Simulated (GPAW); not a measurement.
The system is MgS.

```
S Mg
1.0
     0.00000    2.83312    2.83312
     2.83312    0.00000    2.83312
     2.83312    2.83312    0.00000
S Mg
1 1
Direct
  0.25000 0.25000 0.25000
  0.00000 0.00000 0.00000
```

The cell comes from a database or a generator and needn't be the stable form of this composition.

* Program: GPAW 26.7.0
* Task: relaxation of cell and atoms
* Functional: PBEsol
* Dispersion: D3(BJ)+ATM
* Potentials or basis: PAW data sets generated in the run's folder for this functional
* Cutoff: 800 eV
* Basis: pw
* k mesh: 8 × 8 × 8
* Occupations: fermi-dirac, width 0.05 eV
* Spin: no spin polarisation

At the start: pressure -1.8 GPa; volume 22.74 Å³/atom.

Question: How do energy, volume and symmetry change on relaxing?

Answer: Over 3 steps the energy falls by 4.1 meV/atom and the volume is 22.00 Å³/atom (-3.2 %); space group F-43m (No. 216, to 0.05 Å).

Step by step:
| step | energy change (eV) | largest force (eV/Å) | pressure (GPa) | volume (Å³) |
| --- | --- | --- | --- | --- |
| 1 | 0.0000 | 0.0000 | -1.84 | 45.48 |
| 2 | -0.0027 | 0.0000 | -1.54 | 45.23 |
| 3 | -0.0082 | 0.0000 | 0.05 | 44.01 |

Final structure:
```
S Mg
1.0
     0.00000    2.80222    2.80222
     2.80222    0.00000    2.80222
     2.80222    2.80222    0.00000
S Mg
1 1
Direct
  0.25000 0.25000 0.25000
  0.00000 0.00000 0.00000
```

Caveat: the real-space grid changes only in steps as the cell moves.

Cost: the GPAW run behind this (2 atoms in its input) took 61 s (wall time) on one thread of Arm Neoverse V1. The host was shared with other jobs, which can slow a run.
